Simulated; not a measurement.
Ga: the effect of functional

Crystal: Ga.

```xyz
2
Lattice="1.4596 -4.0919 0.0000 1.4596 4.0919 0.0000 0.0000 0.0000 3.1910" Properties=species:S:1:pos:R:3 pbc="T T T"
Ga    1.4596    3.0035    2.3932
Ga    1.4596   -3.0035    0.7977
```

This isn't the form of Ga at room conditions, which is orthorhombic.

The cell isn't the ideal one: volume scaled by 1.02.

Alike in all runs:

- Program: an electronic-structure code
- Task: single point
- Potentials or basis: all-electron LAPW, scalar-relativistic
- Basis error allowed: 0.001 eV/atom
- k mesh: 10 × 10 × 8
- Occupations: fermi-dirac, width 0.05 eV
- Spin: no spin polarisation

```csv
functional,cutoff,pressure (GPa),largest force (eV/Å)
LDA,254 eV (chosen from the basis error),?,?
PBEsol,253 eV (chosen from the basis error),-3.0,0.20
r2SCAN,253 eV (chosen from the basis error),-2.7,0.24
```

Problem. What does the run with functional LDA give?

Solution. Pressure -4.9 GPa; largest force 0.19 eV/Å.

Wall-clock times with 2 atoms in the input: LDA single point, 22 s; PBEsol single point, 30 s; r2SCAN single point, 35 s. They ran on one thread of AMD EPYC 7R43 (Zen 3). This isn't a like-for-like benchmark. The hosts were shared, and the program was a development build.
